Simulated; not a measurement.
## Sb on a N site in GaN

Computed with an electronic-structure code, DFT PBE, scalar-relativistic, plane waves, PAW. Run with 420 eV cutoff, 2×2×2 k-mesh, shifted by half a step, Gaussian smearing of 0.01 eV, collinear spin in charge +1, -1 alone.

Host crystal, relaxed:

```yaml
crystal:
  lattice:
    - [0.00000, 2.27424, 2.27424]
    - [2.27424, 0.00000, 2.27424]
    - [2.27424, 2.27424, 0.00000]
  atoms:
    - { symbol: Ga, position: [0.00000, 0.00000, 0.00000] }
    - { symbol: N, position: [0.75000, 0.75000, 0.75000] }
```

Supercell of 32 atoms, rows in host cell vectors: -1 -1 3; -1 -1 -1; 3 -1 -1. Atoms relax at the host's cell, keeping the symmetry that the supercell leaves at the site. The cell is small, so energies carry finite-size errors of tenths of an eV. The host's Kohn–Sham gap is 1.54 eV. Atoms are taken from and returned to the elements' standard states. Charged cells are corrected for image charges with the computed static dielectric tensor (mean 11.0) and aligned with the host's potential at far atoms (alignment terms reach 0.91 eV; the program doubts the alignment in some charges, where it is up to 0.91 eV). No band-filling term is added, and the Fermi level counts from the host's valence band top.

Spin-orbit coupling is left out, which matters for the bands and energies of heavy elements.

Defect: Sb on a N site set at (0.750, 0.750, 0.750) of the host cell. Before relaxation its nearest neighbours are 4 Ga at 1.97 Å.

| charge | E_f at the valence band top (eV) | over the neutral state (eV) | moment (μB) | largest move (Å) | atoms near the site |
| --- | --- | --- | --- | --- | --- |
| +1 | 5.44 | -0.54 | 0.50 | 0.44 | 4 Ga at 2.41 Å |
| 0 | 5.99 | 0.00 | 0.00 | 0.41 | 4 Ga at 2.38 Å |
| -1 | 8.85 | 2.87 | 0.50 | 0.44 | 4 Ga at 2.41 Å |

Among the charges computed the stable one is +1 at the valence band top, changing to 0 at 0.54 eV. In charge -1 the extra carrier would gain by moving to a band edge of the host, so it isn't bound in the gap. In charge +1, -1 the cell has partly filled bands: a level of the defect may be part filled, the carrier may sit in the host's bands, or levels may cross between the k points, so transitions that involve it are doubtful. Fractional moments come from partly filled bands of the small cell.

Timing: 7 of the runs behind this (inputs of 2 to 32 atoms) took 4 to 77 s of wall time each (median 28 s), on 1 to 4 threads of Arm Neoverse V1 or Arm Neoverse V2 (where recorded). Among them: PBE single point, 6 s on 4 threads; PBE relaxation (3 runs), 48 to 77 s each on 4 threads. Launch command of the longest: `dft run input.yaml --threads 4 --pin off --max-ram 6144MiB --backend cpu --events-out ev --progress --plain --runs-dir out`. Each time covers all that its run computed. Some machines were shared, and the program was a development build.
